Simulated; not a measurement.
The system is Au.

```
CELL_PARAMETERS angstrom
2.81549 0.00000 0.00000
-0.01296 2.82018 0.00000
-1.13789 -1.18541 4.92401
ATOMIC_POSITIONS crystal
Au 0.67286 0.66596 0.27405
Au 0.32714 0.33404 0.72594
```

This isn't the form of Au at room conditions, which is fcc.

Base run:

* Program: an electronic-structure code
* Functional: LDA
* Potentials or basis: all-electron LAPW, scalar-relativistic
* Cutoff: 280 eV
* Density cutoff: 1121 eV
* Basis error allowed: 0.001 eV/atom
* k mesh: 10 × 10 × 6
* Occupations: fermi-dirac, width 0.05 eV
* Spin: no spin polarisation

Its results: pressure -11.8 GPa; largest force 0.152 eV/Å.

**Question.** The run is repeated on the same cell with these changes: functional from LDA to r2SCAN. What comes out?

**Answer.** Pressure -4.1 GPa; largest force 0.046 eV/Å.

Not every run made on this cell is shown here.

Wall time of the runs with 2 atoms in the input: LDA band structure, 2.3 min; r2SCAN band structure, 2.6 min. They ran on one thread of Arm Neoverse V2. This isn't a like-for-like benchmark. The hosts were shared with other jobs. The program was a development build.
